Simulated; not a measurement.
# One geometry of SnAu, one setting changed: spin–orbit coupling

Method: DFT r2SCAN, plane waves, PAW. The atoms stay where they are, in a cell that isn't relaxed at these levels; pressure is positive in compression. “Off” is scalar-relativistic.

```
Sn Au
1.0
     4.31400    0.00000    0.00000
    -2.15700    3.73603    0.00000
     0.00000    0.00000    5.51200
Sn Au
2 2
Direct
  0.33333 0.66667 0.25000
  0.66667 0.33333 0.75000
  0.00000 0.00000 0.00000
  0.00000 0.00000 0.50000
```

```json
{
 "plane-wave cutoff": "500 eV",
 "Γ-centred k-mesh": "12×12×8",
 "occupation rule": "Gaussian smearing, 0.1 eV"
}
```

```csv
spin–orbit coupling,gap on mesh (eV),P (GPa)
off,metal,3.4
```

(1) What do the runs give for on?

## Answers

(1) They give:

```csv
spin–orbit coupling,gap on mesh (eV),P (GPa)
on,metal,2.5
```

Cost: of two timed runs behind this, the shorter took 43 s of wall time and the longer 3.2 min, on one thread of Intel Xeon Platinum 8259CL (Skylake/Cascade Lake) or virtual AMD Turin (Zen 5). Shared hosts; development build.
